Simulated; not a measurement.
## Si$_{2}$W: vacancies and the chemical potential

Computed with DFT PBEsol, scalar-relativistic, plane waves, PAW.

Settings: cutoff 420 eV, Γ-centred mesh 5×5×4 on the computed 22-atom cell, Gaussian smearing of 0.10 eV; no spin polarisation.

The ordered crystal (I4/mmm, 13.36 Å³/atom, no gap on the mesh), relaxed at this level:

Space group I4/mmm (No. 139). a = 3.203 Å, b = 3.203 Å, c = 7.816 Å, α = 90.00°, β = 90.00°, γ = 90.00°
| atom | site | symmetry | x | y | z |
| --- | --- | --- | --- | --- | --- |
| Si | 4e | 4mm | 0.0000 | 0.0000 | 0.3346 |
| W | 2a | 4/mmm | 0.0000 | 0.0000 | 0.0000 |

The crystal stands on its own mesh of 18×18×18. The changed cells were relaxed on coarser meshes and computed once more on meshes like the one named, which can leave forces up to 0.25 eV/Å.

The crystal forms from the elements' standard states with -0.449 eV/atom, or -0.67 eV per Si. From a supercell of 24 atoms neutral Si atoms were removed at random and the cells relaxed:

```
Si removed energy a vacancy, Si-rich (eV) volume / perfect gap on mesh (eV)
         2                            3.07             0.978              0.00
```

Problem. Over what range can the formation energy of the neutral Si vacancy move?

Solution. With k vacancies in the cell, E_v = [E(defect cell) − E(perfect cell)]/k + μ(Si). With μ counted from the standard state, the compound is stable against the two elements for -0.67 eV ≤ Δμ ≤ 0, so for the most dilute cell E_v runs from 3.07 eV (Si-rich) to 3.07 − 0.67 = 2.40 eV (W-rich). At 1000 K the site fraction 1/[1 + exp(E_v/k_BT)] spans 3e-16 to 8e-13. Other phases of the two elements can narrow the range. Vacancies of W, antisites and interstitials weren't computed and can be far cheaper. Even the most dilute cell lacks 12.5 % of its Si, far from an isolated defect.

Spin-orbit coupling is left out, which matters for the bands of heavy elements.

Cost: 4 runs of about 15 core-minutes in all (earlier runs that led there not counted), on Arm Neoverse V2 (shared hosts).